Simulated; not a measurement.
The system is ZnNi.

```
CELL_PARAMETERS angstrom
3.13287 0.00000 0.00000
0.00000 3.13287 0.00000
0.00000 0.00000 3.13287
ATOMIC_POSITIONS crystal
Zn 0.50000 0.50000 0.50000
Ni 0.00000 0.00000 0.00000
```

The cell isn't the ideal one: volume scaled by 1.25.

```yaml
Program: an electronic-structure code
Task: relaxation of cell and atoms
Functional: revPBE-LDA
Potentials_or_basis: all-electron LAPW, Dirac moment of small components
Basis_error_allowed: 0.002 eV/atom
k_mesh: 9 × 9 × 9
Occupations: gaussian, width 0.01 eV
Spin: collinear spin, ferromagnetic start
Starting_moments: "[0.0, 1.0] μB"
Fixed_moment: 1 μB
```

At the start: volume 15.37 Å³/atom.

Question: Where does the relaxation end?

Answer: Over 5 steps the energy falls by 26.8 meV/atom and the volume is 14.09 Å³/atom (-8.3 %); space group Pm-3m (No. 221, to 0.05 Å).

Step by step:
```csv
step,energy change (eV),largest force (eV/Å),volume (Å³)
1,0.0000,0.0000,30.75
2,-0.0506,0.0000,28.75
3,-0.0534,0.0000,28.07
4,-0.0536,0.0000,28.18
5,-0.0536,0.0000,28.18
```

Final structure:
```
Zn Ni
1.0
     3.04323    0.00000    0.00000
     0.00000    3.04323    0.00000
     0.00000    0.00000    3.04323
Zn Ni
1 1
Direct
  0.50000 0.50000 0.50000
  0.00000 0.00000 0.00000
```

Caveat: the total moment is fixed, so each spin has its own Fermi level.

The revPBE-LDA cell relaxation behind this (2 atoms in its input) took 27 s of wall time on 2 threads of Arm Neoverse V2, with a peak memory of 0.4 GiB. Launch command: `dft run input.yaml --threads 2 --pin off --max-ram 6144MiB --backend cpu --events-out ev --progress --plain --runs-dir out`. The host was shared with other jobs. The program was a development build.
